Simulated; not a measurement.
**Sn: equation of state with PBE**

Sn:

```
Sn
1.0
     0.00000    3.23334    3.23334
     3.23334    0.00000    3.23334
     3.23334    3.23334    0.00000
Sn
2
Direct
  0.75000 0.75000 0.75000
  0.50000 0.50000 0.50000
```

This isn't the form of Sn at room conditions, which is tetragonal (white tin).

| Property | Result |
| --- | --- |
| Program | unnamed code |
| Task | equation of state |
| Functional | PBE |
| Potentials or basis | built-in PAW accurate |
| Cutoff | 770 eV |
| Density cutoff | 3080 eV |
| k mesh | 7 × 7 × 7 |
| Occupations | fermi-dirac, width 0.05 eV |
| Spin | no spin polarisation |

```json
{
  "Equilibrium volume": "36.87 Å³/atom (rough: see the caveat)",
  "Bulk modulus": "36 GPa (rough)"
}
```

Energy against volume, from the lowest point:
```
volume (Å³/atom)  energy (meV/atom)
          31.775             101.42
          32.451              72.25
          33.127              48.70
          33.803              30.20
          34.479              16.23
          35.155               6.30
          35.831               0.00
```

All runs of the series together: 19 s on 2 threads of Intel(R) Xeon(R) Platinum 8259CL CPU @ 2.50GHz (Skylake/Cascade Lake) (shared host).

Caveat: the minimum lies near or beyond the end of the volumes run.
